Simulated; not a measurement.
A crystal relaxed with r2SCAN has space group I-4 (No. 82) and a = 6.017 Å, c = 11.901 Å.

```
atom  site       x       y       z
  Zn    2a  0.0000  0.0000  0.0000
  Xx    2b  0.5000  0.5000  0.0000
  Xx    2d  0.5000  0.0000  0.2500
  Te    8g  0.7619  0.2650  0.1325
```

With r2SCAN the valence top lies at Γ and the conduction bottom at M, 1.49 eV higher; the smallest vertical gap, at Γ, is 1.56 eV. The lowest empty level at X lies only 5 meV higher, so the place of the conduction bottom isn't settled. HSE06 gives an indirect gap of 1.89 eV, from Γ to X; the least direct gap is 1.94 eV at Γ. The lowest empty level at M lies only 1 meV higher, so the place of the conduction bottom isn't settled. Meshes: r2SCAN 6×6×6, HSE06 4×4×4.

**Question.** Which element is Xx?
A. Al
B. Ga
C. B
D. In

**Answer.** B. Xx is Ga: ZnGa2Te4 (I-4) from a database structure. Around Zn lie 4 Te at 2.66 Å; around Ga lie 4 Te at 2.64 Å; around Te lie 2 Ga at 2.64 Å and 1 Zn at 2.66 Å.

The values are computed, spin-unpolarised, and not measurements.

No spin-orbit coupling is included; it can move band edges with weight on the heavy atoms by tenths of an eV.

Run times: 6 timed runs behind this (inputs of 7 atoms) took 25 s to 4.8 min of wall time each (median 80 s), on 4 threads of Arm Neoverse V2. Among them: r2SCAN single point, 27 s; r2SCAN relaxation, 1.9 min; HSE06 single point, 4.8 min. The times give a sense of scale, and aren't a controlled comparison. The hosts were shared, and the program was a development build.
